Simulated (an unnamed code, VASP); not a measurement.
**HoSb in two plane-wave programs**

Aim: how closely do two programs agree when they are given the same cell, functional and k mesh?

Calculated with the unnamed code; plane waves, with VASP 6.6.1 beside it; single point at PBEsol, DFT+U, band structure at PBEsol and band structure at r2SCAN.

In doubt: a part-filled 4f shell, where there is one, can sit in one of many states, so energies may not be the lowest and differences between runs may mislead; derivatives with an open 4f shell can jump between states, which bears on forces and vibrations.

### Step 1. The structure

It takes space group Fm-3m (No. 225, cubic). The conventional cell has a = 6.130 Å, b = 6.130 Å, c = 6.130 Å, α = 90.00°, β = 90.00°, γ = 90.00°. Nearest to Ho lie 6 Sb at 3.06 to 3.07 Å. Nearest to Sb lie 6 Ho at 3.06 Å. Farther neighbours are not listed.

### Step 2. VASP: single point, PBEsol, DFT+U

With cell and atoms fixed, the geometry can't cause a difference; cores, projectors, grids and the points listed under the comparison can.

Lines of VASP's logs that name or quote its potential files are left out.

Contents of INCAR:

```
SYSTEM = HoSb
PREC = Accurate
ENCUT = 450
EDIFF = 1E-06
NELM = 150
ISMEAR = -1
SIGMA = 0.05
LREAL = .FALSE.
ALGO = Normal
GGA = PS
NBANDS = 34
ISPIN = 2
MAGMOM = 4 -4 0 0
LDAU = .TRUE.
LDAUTYPE = 2
LDAUL = 3 -1
LDAUU = 6 0
LDAUJ = 0 0
LDAUPRINT = 1
LASPH = .TRUE.
LMAXMIX = 6
AMIX = 0.2
BMIX = 1E-04
AMIX_MAG = 0.8
BMIX_MAG = 1E-04
LORBIT = 11
LWAVE = .FALSE.
LCHARG = .FALSE.
KPAR = 8
ISIF = 2
```

Contents of POSCAR:

```
HoSb
1.0
    0.0000000000      6.1300000000      6.1300000000
    3.0650000000      3.0650000000      6.1300000000
    3.0650000000      3.0650000000      0.0000000000
Ho Sb
2 2
Direct
    0.0000000000      0.0000000000      0.0000000000
    0.5000000000      0.0000000000      0.0000000000
    0.0000000000      0.5000000000      0.5000000000
    0.5000000000      0.5000000000      0.5000000000
```

Contents of KPOINTS:

```
Automatic mesh
0
Gamma
6 6 6
0 0 0
```

The projector-augmented-wave data sets are Ho and Sb (PBE family, release 64).

Run with:

```
$ mpirun -np 8 vasp_std
```

Numbers of over 12 decimals in the logs are rounded to 6 here.

The program printed:

```text
[banner, memory and clock lines left out]
running    8 mpi-ranks, on    1 nodes
 distrk:  each k-point on    1 cores,    8 groups
 distr:  one band on    1 cores,    1 groups

 POSCAR found type information on POSCAR HoSb
 POSCAR found :  2 types and       4 ions
|                                                                             |
|           W    W    AA    RRRRR   N    N  II  N    N   GGGG   !!!           |
|           W    W   A  A   R    R  NN   N  II  NN   N  G    G  !!!           |
|           W    W  A    A  R    R  N N  N  II  N N  N  G       !!!           |
|           W WW W  AAAAAA  RRRRR   N  N N  II  N  N N  G  GGG   !            |
|           WW  WW  A    A  R   R   N   NN  II  N   NN  G    G                |
|           W    W  A    A  R    R  N    N  II  N    N   GGGG   !!!           |
|                                                                             |
|     For optimal performance we recommend to set                             |
|       NCORE = 2 up to number-of-cores-per-socket                            |
|     NCORE specifies how many cores store one orbital (NPAR=cpu/NCORE).      |
|     This setting can greatly improve the performance of VASP for DFT.       |
|     The default, NCORE=1 might be grossly inefficient on modern             |
|     multi-core architectures or massively parallel machines. Do your        |
|     Unfortunately you need to use the default for GW and RPA                |
|     calculations (for HF NCORE is supported but not extensively tested      |
|     yet).                                                                   |
|                                                                             |

|                                                                             |
|               ----> ADVICE to this user running VASP <----                  |
|                                                                             |
|     You enforced a specific xc type in the INCAR file but a different       |
|     [... a line on the potential file left out ...]
|     I HOPE YOU KNOW WHAT YOU ARE DOING!                                     |
|                                                                             |

 LDA part: xc-table for (Slater+PW92), standard interpolation
 POSCAR, INCAR and KPOINTS ok, starting setup
 FFT: planning ... GRIDC
 FFT: planning ... GRID_SOFT
 FFT: planning ... GRID
 WAVECAR not read
 entering main loop
       N       E                     dE             d eps       ncg     rms          rms(c)
DAV:   1     0.390958038168E+03    0.39096E+03   -0.16647E+04  7448   0.655E+03
DAV:   2     0.883943493757E+02   -0.30256E+03   -0.28023E+03  7578   0.700E+02
DAV:   3    -0.903261765676E+00   -0.89298E+02   -0.86076E+02  7444   0.219E+02
DAV:   4    -0.114825616931E+02   -0.10579E+02   -0.10433E+02 10384   0.713E+01
DAV:   5    -0.131302861907E+02   -0.16477E+01   -0.16298E+01 10480   0.257E+01    0.473E+01
DAV:   6    -0.151756135737E+02   -0.20453E+01   -0.73718E+00  8248   0.117E+02    0.464E+01
DAV:   7    -0.160321403266E+02   -0.85653E+00   -0.70583E+00  8600   0.439E+01    0.345E+01
DAV:   8    -0.209989037646E+02   -0.49668E+01   -0.10036E+01  8886   0.742E+01    0.220E+01
DAV:   9    -0.217021943386E+02   -0.70329E+00   -0.31113E+00  8702   0.691E+01    0.209E+01
DAV:  10    -0.217720456070E+02   -0.69851E-01   -0.26061E+00 10454   0.269E+01    0.466E+01
DAV:  11    -0.228586045903E+02   -0.10866E+01   -0.10036E+00 10352   0.196E+01    0.380E+01
DAV:  12    -0.228390559101E+02    0.19549E-01   -0.10197E-01 10832   0.614E+00    0.350E+01
DAV:  13    -0.233524553399E+02   -0.51340E+00   -0.12734E-01  9406   0.134E+01    0.336E+01
DAV:  14    -0.236261352648E+02   -0.27368E+00   -0.23019E-01  9526   0.272E+01    0.341E+01
[...]
DAV:  54    -0.239677120725E+02   -0.12539E-04   -0.12038E-04 10626   0.286E-01    0.748E-01
DAV:  55    -0.239677138362E+02   -0.17637E-05   -0.53070E-05 10832   0.938E-02    0.712E-01
DAV:  56    -0.239677096310E+02    0.42053E-05   -0.14039E-05  8604   0.167E-01    0.697E-01
DAV:  57    -0.239677224545E+02   -0.12824E-04   -0.12844E-05  7306   0.161E-01    0.812E-01
DAV:  58    -0.239677202848E+02    0.21697E-05   -0.26466E-05  7936   0.147E-01    0.758E-01
DAV:  59    -0.239677126958E+02    0.75890E-05   -0.18095E-05 10196   0.142E-01    0.562E-01
DAV:  60    -0.239677100590E+02    0.26368E-05   -0.57756E-06  6310   0.781E-02    0.461E-01
DAV:  61    -0.239677101118E+02   -0.52745E-07   -0.45644E-06  6544   0.329E-02
   1 F= -.23967710E+02 E0= -.23956908E+02  d E =-.216051E-01  mag=     0.0000
```

Hardware: 8 MPI ranks of AMD EPYC 7R43 (Zen 3), shared host.

Parts of OUTCAR (step 2):

```text
ion  position               nearest neighbor table
   1  0.000  0.000  0.000-   3 3.06   3 3.06   4 3.06   4 3.06   4 3.06   4 3.06
   2  0.500  0.000  0.000-   4 3.06   3 3.06   4 3.06   3 3.06   3 3.06   3 3.06
   3  0.000  0.500  0.500-   1 3.06   1 3.06   2 3.06   2 3.06   2 3.06   2 3.06
   4  0.500  0.500  0.500-   2 3.06   1 3.06   2 3.06   1 3.06   1 3.06   1 3.06

  LATTYP: Found a simple tetragonal cell.
 ALAT       =     4.3345645687
 C/A-ratio  =     1.4142135624

 Subroutine GETGRP returns: Found 16 space group operations
 (whereof 16 operations were pure point group operations)

The static configuration has the point symmetry D_4h.

 Found     40 irreducible k-points:

   k-points           NKPTS =     40   k-points in BZ     NKDIM =     40   number of bands    NBANDS=     34

   dimension x,y,z NGX =    60 NGY =   54 NGZ =   30
   dimension x,y,z NGXF=   120 NGYF=  108 NGZF=   60

   ENCUT  =  450.0 eV  33.07 Ry    5.75 a.u.  14.99 12.99  7.50*2*pi/ulx,y,z

   NELECT =      52.0000    total number of electrons

 k-points in reciprocal lattice and weights: Automatic mesh
   0.00000000  0.00000000  0.00000000       0.005
   0.16666667  0.00000000  0.00000000       0.019
   0.33333333  0.00000000  0.00000000       0.019
   0.50000000  0.00000000  0.00000000       0.009
   0.00000000  0.16666667  0.00000000       0.037
   0.16666667  0.16666667  0.00000000       0.009
   0.50000000  0.16666667  0.00000000       0.037
  -0.33333333  0.16666667  0.00000000       0.019
   0.00000000  0.33333333  0.00000000       0.037
[...]
-0.16666667  0.33333333  0.50000000       0.009
   0.00000000  0.50000000  0.50000000       0.005

atom =   1  type =  1  l = 3

 onsite density matrix

spin component  1

  0.9939 -0.0000 -0.0004  0.0000  0.0000  0.0000 -0.0000
 -0.0000  0.9945 -0.0000  0.0000  0.0000 -0.0000 -0.0000
 -0.0004 -0.0000  0.9941  0.0000 -0.0000 -0.0000 -0.0000
  0.0000  0.0000  0.0000  0.9936 -0.0000  0.0000 -0.0000
  0.0000  0.0000 -0.0000 -0.0000  0.9941 -0.0000  0.0004
  0.0000 -0.0000 -0.0000  0.0000 -0.0000  0.9945 -0.0000
 -0.0000 -0.0000 -0.0000 -0.0000  0.0004 -0.0000  0.9939

spin component  2

  0.6206 -0.0000  0.4770  0.0000  0.0000  0.0000 -0.0000
 -0.0000  0.0366 -0.0000  0.0000  0.0000  0.0000 -0.0000
  0.4770 -0.0000  0.3748 -0.0000 -0.0000  0.0000 -0.0000
  0.0000  0.0000 -0.0000  0.9902  0.0000 -0.0000  0.0000
  0.0000  0.0000 -0.0000  0.0000  0.3748  0.0000 -0.4770
  0.0000  0.0000  0.0000 -0.0000  0.0000  0.0049 -0.0000
 -0.0000 -0.0000 -0.0000  0.0000 -0.4770 -0.0000  0.6206

 occupancies and eigenvectors

  o =  0.0049  v =  0.0000  0.0000  0.0000  0.0000  0.0000  0.0000  0.0000  0.0000  0.0000  0.0000 -0.0000  0.0000 -1.0000  0.0000      0.0000  0.0000  0.0000  0.0000  0.0000  0.0000  0.0000  0.0000  0.0000  0.0000  0.0000  0.0000  0.0000  0.0000
  o =  0.0052  v =  0.0000  0.0000  0.0000  0.0000  0.0000  0.0000  0.0000  0.6126  0.0000 -0.7904 -0.0000 -0.0000 -0.0000  0.0000      0.0000  0.0000  0.0000  0.0000  0.0000  0.0000  0.0000  0.0000  0.0000  0.0000  0.0000  0.0000  0.0000  0.0000
  o =  0.0052  v =  0.0000  0.0000  0.0000  0.0000  0.0000  0.0000  0.0000  0.0000 -0.0000  0.0000 -0.0000  0.7904  0.0000  0.6126      0.0000  0.0000  0.0000  0.0000  0.0000  0.0000  0.0000  0.0000  0.0000  0.0000  0.0000  0.0000  0.0000  0.0000
[...]
o =  0.9902  v =  0.0000 -0.0000  0.0000 -0.0000  0.6126  0.0000 -0.7904  0.0000  0.0000  0.0000  0.0000  0.0000  0.0000  0.0000      0.0000  0.0000  0.0000  0.0000  0.0000  0.0000  0.0000  0.0000  0.0000  0.0000  0.0000  0.0000  0.0000  0.0000
  o =  0.9936  v =  0.0000  0.0000  0.0000  0.0000  0.0000  0.0000  0.0000  0.0000 -0.0000  0.0000 -1.0000 -0.0000  0.0000  0.0000      0.0000  0.0000  0.0000  0.0000  0.0000  0.0000  0.0000  0.0000  0.0000  0.0000  0.0000  0.0000  0.0000  0.0000
  o =  0.9936  v =  0.0000  0.0000  0.0000  0.0000  0.0000  0.0000  0.0000 -0.7538 -0.0000 -0.6571 -0.0000  0.0000  0.0000 -0.0000      0.0000  0.0000  0.0000  0.0000  0.0000  0.0000  0.0000  0.0000  0.0000  0.0000  0.0000  0.0000  0.0000  0.0000
  o =  0.9936  v =  0.0000  0.0000  0.0000  0.0000  0.0000  0.0000  0.0000  0.0000 -0.0000  0.0000 -0.0000  0.6571  0.0000 -0.7538      0.0000  0.0000  0.0000  0.0000  0.0000  0.0000  0.0000  0.0000  0.0000  0.0000  0.0000  0.0000  0.0000  0.0000
  o =  0.9944  v =  0.0000  0.0000  0.0000  0.0000  0.0000  0.0000  0.0000  0.0000  0.0000 -0.0000  0.0000 -0.7538  0.0000 -0.6571      0.0000  0.0000  0.0000  0.0000  0.0000  0.0000  0.0000  0.0000  0.0000  0.0000  0.0000  0.0000  0.0000  0.0000
  o =  0.9944  v =  0.0000  0.0000  0.0000  0.0000  0.0000  0.0000  0.0000  0.6571 -0.0000 -0.7538 -0.0000  0.0000  0.0000 -0.0000      0.0000  0.0000  0.0000  0.0000  0.0000  0.0000  0.0000  0.0000  0.0000  0.0000  0.0000  0.0000  0.0000  0.0000
  o =  0.9945  v =  0.0000  0.0000  0.0000  0.0000  0.0000  0.0000  0.0000  0.0000 -0.0000  0.0000  0.0000 -0.0000  1.0000  0.0000      0.0000  0.0000  0.0000  0.0000  0.0000  0.0000  0.0000  0.0000  0.0000  0.0000  0.0000  0.0000  0.0000  0.0000
  o =  0.9945  v =  0.0000  0.0000  0.0000  0.0000  0.0000  0.0000  0.0000  0.0000 -1.0000  0.0000  0.0000 -0.0000 -0.0000 -0.0000      0.0000  0.0000  0.0000  0.0000  0.0000  0.0000  0.0000  0.0000  0.0000  0.0000  0.0000  0.0000  0.0000  0.0000

 average (electrostatic) potential at core
       1 -38.5537       2 -38.5537       3 -86.5080       4 -86.5080

 E-fermi :   4.6921

 spin component 1
 k-point     1 :       0.0000    0.0000    0.0000
  band No.  band energies     occupation
    ...
     20      -0.4638      1.00000
     21       1.9506      1.00000
     22       4.1624      0.99997
     23       4.1624      0.99997
     24       4.3318      0.99926
     25       4.8470      0.04311
     26       5.7672      0.00000
     27       5.7683      0.00000
     28       5.7683      0.00000
     29       5.8341      0.00000
    ...

 k-point     2 :       0.1667    0.0000    0.0000
  band No.  band energies     occupation
    ...
     21       2.0418      1.00000
     22       2.7538      1.00000
     23       3.8171      1.00000
     24       4.1080      0.99999
     25       4.6683      0.61675
     26       4.7187      0.36990
     27       4.8860      0.02025
     28       5.2520      0.00001
     29       5.8061      0.00000
     30       5.8910      0.00000
    ...

 k-point     3 :       0.3333    0.0000    0.0000
  band No.  band energies     occupation
    ...
     22       2.3355      1.00000
     23       2.3718      1.00000
     24       3.3286      1.00000
     25       3.6786      1.00000
     26       3.6913      1.00000
     27       4.8704      0.02749
     28       5.7628      0.00000
     29       5.7868      0.00000
     30       5.8722      0.00000
     31       6.5763      0.00000
    ...

 k-point     4 :       0.5000    0.0000    0.0000
  band No.  band energies     occupation
    ...
     22       1.3805      1.00000
     23       2.8732      1.00000
     24       2.8786      1.00000
     25       3.1907      1.00000
     26       3.2699      1.00000
     27       4.8737      0.02577
     28       5.7817      0.00000
     29       5.7863      0.00000
     30       5.8681      0.00000
     31       7.1093      0.00000
    ...

 k-point     5 :       0.0000    0.1667    0.0000
  band No.  band energies     occupation
    ...
     22       2.9405      1.00000
     23       3.6340      1.00000
     24       3.8131      1.00000
     25       4.4709      0.98813
     26       4.4712      0.98807
     27       4.8486      0.04188
     28       5.3447      0.00000
     29       5.8167      0.00000
     30       5.8793      0.00000
     31       5.9103      0.00000
    ...

 k-point     6 :       0.1667    0.1667    0.0000
  band No.  band energies     occupation
    ...
     21       1.8400      1.00000
     22       4.1688      0.99997
     23       4.1688      0.99997
     24       4.4024      0.99696
     25       4.5597      0.93386
     26       4.8527      0.03871
     27       5.1831      0.00005
     28       5.1831      0.00005
     29       5.8315      0.00000
     30       5.8754      0.00000
    ...

  Total       -0.6895527     -0.6895527     -0.8138818      0.0000000     -0.0000000      0.0000000
  in kB       -9.5923854     -9.5923854    -11.3219312      0.0000000     -0.0000000      0.0000000
  external PRESSURE =     -10.1689007 kB  Pullay stress =       0.0000000 kB

  energy-cutoff  :      450.00
  volume of cell :      115.17
      direct lattice vectors                 reciprocal lattice vectors
     0.000000000  6.130000000  6.130000000    -0.163132137  0.163132137  0.000000000
     3.065000000  3.065000000  6.130000000     0.163132137 -0.163132137  0.163132137
     3.065000000  3.065000000  0.000000000     0.163132137  0.163132137 -0.163132137

 POSITION                                       TOTAL-FORCE (eV/Angst)
 -----------------------------------------------------------------------------------
      0.00000      0.00000      0.00000         0.000000      0.000000      0.000000
      0.00000      3.06500      3.06500        -0.000000     -0.000000     -0.000000
      3.06500      3.06500      3.06500         0.000000     -0.000000     -0.000000
      3.06500      6.13000      6.13000         0.000000     -0.000000      0.000000
 -----------------------------------------------------------------------------------
    total drift:                               -0.000000     -0.000000     -0.000000

  FREE ENERGIE OF THE ION-ELECTRON SYSTEM (eV)
  ---------------------------------------------------
  free  energy   TOTEN  =       -23.9677101118 eV

  energy  without entropy=      -23.9461050355  energy(sigma->0) =      -23.95690757

 total charge
# of ion       s       p       d       f       tot
--------------------------------------------------
    1        2.067   5.724   0.565   9.975  18.330
    2        2.067   5.724   0.565   9.975  18.330
    3        1.118   1.447   0.015   0.000   2.581
    4        1.118   1.447   0.015   0.000   2.581
--------------------------------------------------
tot          6.370  14.342   1.161  19.949  41.822

 magnetization (x)
# of ion       s       p       d       f       tot
--------------------------------------------------
    1        0.004  -0.028   0.036   3.935   3.946
    2       -0.004   0.028  -0.036  -3.935  -3.946
    3        0.001   0.007  -0.000   0.000   0.008
    4       -0.001  -0.007   0.000   0.000  -0.008
--------------------------------------------------
tot          0.000   0.000   0.000   0.000   0.000

[... 1 further part left out ...]
```

DFT+U on an f shell has many metastable occupations, and no search among them was made.

(Part 1 of 3 ends here.)

[Lines on the potential files, build, host, timing and source positions are cut from VASP's logs without a mark.]

[Logs are printed without paths, hosts, clocks, repeated set-up lines and the standing remarks that a program may print on its own settings, such as how far it seeks lower states.]

[Hosts, paths, dates, database ids (printed as entryN), source tags and the programs' standing remarks are cut or masked in the printed files.]
